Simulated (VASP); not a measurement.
ZnCdSe2:

```
CELL_PARAMETERS angstrom
4.15045 0.00000 0.00000
0.00000 4.15045 0.00000
0.00000 0.00000 5.96197
ATOMIC_POSITIONS crystal
Cd 0.00000 0.00000 0.00000
Se 0.50000 0.00000 0.27392
Se 0.00000 0.50000 0.72608
Zn 0.50000 0.50000 0.50000
```

The cell comes from a database or a generator and needn't be the stable form of this composition.

Base run:

| Quantity | Value |
| --- | --- |
| Program | VASP 6.6.1 |
| Functional | AM05 |
| Potentials or basis | VASP PAW PBE potentials, release 64 (Cd, Se, Zn) |
| Cutoff | 520 eV |
| k mesh | 5 × 5 × 4 |
| Occupations | fermi-dirac, width 0.05 eV |
| Spin | no spin polarisation |

Its results: band gap on the k mesh 0.77 eV, direct; pressure -0.4 GPa; largest force 0.038 eV/Å.

Problem. After a change of settings the same cell gave: band gap on the k mesh 1.19 eV, direct; pressure -0.5 GPa; largest force 0.011 eV/Å. Which change was it?
A. functional from AM05 to SCAN
B. functional from AM05 to RPBE
C. functional from AM05 to BLYP
D. functional from AM05 to LDA; potentials or basis from VASP PAW PBE potentials, release 64 (Cd, Se, Zn) to VASP PAW LDA potentials, release 64 (Cd, Se, Zn)

Solution. A.

SCAN gives the wider gap, since meta-GGAs in the generalised Kohn-Sham scheme recover part of the derivative discontinuity.

Caveats: the PAW data sets were made with another functional, which shifts forces and pressure a little.

Runs at the PBE level aren't shown here.

Timing: 11 timed runs behind this (inputs of 4 atoms) took 2 to 9.2 min of wall time each (median 2.3 min), on one MPI rank of AMD EPYC 9R45 (Zen 5). Of these: LDA band structure, 2 min; RPBE band structure, 2.2 min; AM05 band structure, 2.3 min; BLYP band structure, 2.5 min; SCAN band structure, 9.2 min. Launch command: `mpirun -np 1 vasp_std > vasp.out`. This isn't a like-for-like benchmark. The hosts were shared, so the times are rough.
